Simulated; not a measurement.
A plane-wave DFT run (scalar-relativistic PAW potentials unless the input names others): input and command.

```yaml
crystal:
  lattice:
    - [3.0331489199, 0.0, 0.0]
    - [0.0, 3.0331489199, 0.0]
    - [0.0, 0.0, 3.0311109938]
  atoms:
    - { symbol: Mn, position: [0.0, 0.0, 0.0], spin: 3.8 }
    - { symbol: Rh, position: [0.5, 0.5, 0.5], spin: 0.6 }
basis:
  ecutwfc: 420
kpoints:
  mp_grid: { grid: [16, 16, 12] }
hamiltonian:
  x: lda
scf:
  occupations: { method: gaussian, width: 0.1 }
  max_iter: 100
output:
  forces: true
  eigenvalues: true
  stress: true
magnetization:
  spin_polarized: true
```

```bash
dft run input.yaml --threads 1 --pin off --max-ram 2560MiB --backend cpu --events-out ev --progress --plain --runs-dir out
```

Q: Will this input run?

A: The program refuses it, because of a misspelt key (the key hamiltonian.xc typed as x). With the key spelt rightly it is accepted.

Abridged log:
```
Error: YAML parse error: error: line 14 column 3: unknown field `x`, expected one of xc, dispersion, noncollinear_xc, pseudopotentials, hubbard, deformation_potential_offset, integrals
  --> <input>:14:3
   |
12 |   mp_grid: { grid: [16, 16, 12] }
13 | hamiltonian:
14 |   x: lda
   |   ^ unknown field `x`, expected one of xc, dispersion, noncollinear_xc, pseudopotentials, hubbard, deformation_potential_offset, integrals
15 | scf:
16 |   occupations: { method: gaussian, width: 0.1 }
   |
```